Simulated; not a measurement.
A sound run on BeNi (Pm-3m), parallel moments (DFT, PBE, PAW with the program's default frozen-core files, scalar-relativistic):

```yaml
crystal:
  lattice:
    - [2.58699959, 2.58699959, 0.0]
    - [2.58699959, 0.0, 2.58699959]
    - [2.58699959, 0.0, -2.58699959]
  atoms:
    - { symbol: Be, position: [0.0, 0.0, 0.0] }
    - { symbol: Be, position: [0.0, 0.5, 0.5] }
    - { symbol: Ni, position: [0.5, 0.25, 0.75], spin: 1.5 }
    - { symbol: Ni, position: [0.5, 0.75, 0.25], spin: 1.5 }
magnetization:
  spin_polarized: true
kpoints:
  mp_grid: { grid: [12, 12, 12] }
scf:
  occupations: { method: fermi_dirac, width: 0.03 }
  lower_state_search: "off"
hamiltonian:
  xc: pbe
  pseudopotentials: { kind: paw }
output:
  forces: true
  stress: true
  eigenvalues: true
  populations: true
  write_density: true
  write_potential: true
  elf: true
  volumetric_format: npy
```

It converged in 17 iterations. The moments died out: the run ends unmagnetised. Pressure 5.34 GPa.

The input is then changed, output keys apart:

```diff
-  pseudopotentials: { kind: paw }
+  pseudopotentials: { kind: nc, accuracy: standard }
```

Task: How does the run end?

Result: Self-consistency was reached. Free energy -9892.9203 eV against -11866.8154 eV (not comparable, since the functional, the files or the filling changed), cell moment 0.00 μB, pressure 5.81 GPa.
```
Engine: dft
Pseudopotentials: kind: nc
Pseudopotential: Be, nc, valence charge 4, recommended cutoff 1197.300995 eV (normal), Be.nc.paw (PseudoDojo's, or run here from an input of PseudoDojo's; its table is named by hamiltonian.pseudopotentials.accuracy)
Pseudopotential: Ni, nc, valence charge 18, recommended cutoff 1333.357926 eV (normal), Ni.nc.paw (PseudoDojo's, or run here from an input of PseudoDojo's; its table is named by hamiltonian.pseudopotentials.accuracy)
Functional definition: PBE
  parameter kappa = 0.804
  parameter beta = 0.06672455060314922
  exchange = pbe_x(kappa = kappa, mu = beta*pi^2/3)
  correlation = pbe_c(beta = beta)
Crystal: 4 atoms, lattice volume = 34.627 Å³
Basis set: ecut = 1333.357926 eV, 3839 PW (Γ), exchange–correlation on 90×90×90 points (8 copies of the dense FFT grid, shifted against one another)
Bands: 29, of which v1, the nominal top of the filled ones, is band 22 counted from 1 (21 counted from 0)
Symmetry: 96 space group operations
Space group: Pm-3m (ITA 221), of the structure as read, at distance tolerance 3.3e-5 Å
Magnetic group: BNS 221.92 (UNI 1594), of the structure as read, at distance tolerance 3.3e-5 Å
k-points: 72 of 1728
Non-local potential: Be, projectors of the file, l = 0: 2, l = 1: 2
[...]
--- Stress (GPa, compression-positive) ---
        5.813696      -0.000000       0.000000
        0.000000       5.813696       0.000000
        0.000000       0.000000       5.813696
  P = ⅓ Tr σ = 5.8137 GPa (58.137 kbar)
--- Band table (eV; the first three rows and the last of 144) ---
  k-point 0 ↑: bands = ["-87.7881", "-87.7677", "-83.6263", "-83.6228", "-48.1911", "-48.1911", "-48.1911", "-48.1284", "-48.1284", "-48.1284", "5.3639", "11.1601", "11.1601", "11.1601", "12.2059", "12.2059", "14.5432", "14.5432", "14.5432", "15.1618", "15.1618", "21.5769", "21.5769", "21.5769", "21.9957", "21.9957", "21.9957", "22.8393", "22.8393"]
  k-point 1 ↑: bands = ["-87.7877", "-87.7680", "-83.6262", "-83.6229", "-48.1901", "-48.1900", "-48.1900", "-48.1296", "-48.1295", "-48.1295", "5.4704", "11.1434", "11.2169", "11.2169", "12.2229", "12.2229", "14.4842", "14.5099", "14.5099", "15.0781", "15.0781", "19.8066", "20.9619", "20.9619", "22.6183", "22.6183", "22.8520", "22.8520", "22.9153"]
  k-point 2 ↑: bands = ["-87.7867", "-87.7690", "-83.6261", "-83.6231", "-48.1874", "-48.1870", "-48.1870", "-48.1330", "-48.1327", "-48.1327", "5.7879", "11.0760", "11.3824", "11.3824", "12.2744", "12.2744", "14.3270", "14.4090", "14.4090", "14.8464", "14.8464", "17.8811", "20.4110", "20.4110", "22.0805", "22.0805", "23.1186", "24.0265", "24.1110"]
  k-point 71 ↓: bands = ["-87.7776", "-87.7776", "-83.6247", "-83.6247", "-48.2032", "-48.2032", "-48.1606", "-48.1606", "-48.1186", "-48.1186", "10.3567", "10.3567", "10.8500", "10.8500", "13.0326", "13.0326", "13.6352", "13.6352", "13.6885", "13.6885", "14.2452", "14.2452", "15.7758", "15.7758", "23.6351", "23.6351", "25.1361", "25.1361", "27.7208"]
--- Löwdin populations: 4 sites ---
  site symbol       q [e]    m [muB]
     0     Be      3.0851    -0.0000
     1     Be      3.0851    -0.0000
     2     Ni     18.1160     0.0000
     3     Ni     18.1160     0.0000
  spilling = 0.036313 (of n_electrons = 44.000000)
```

Of two timed runs behind this (inputs of 4 atoms), the shorter needed 6.6 s of wall time and the longer 29 s, on 2 threads of Arm Neoverse V2. Launch command: `dft run input.yaml --threads 2 --pin off --max-ram 6144MiB --backend cpu --events-out ev --progress --plain --runs-dir out`. The hosts were shared, so the times are rough. The program was a development build.
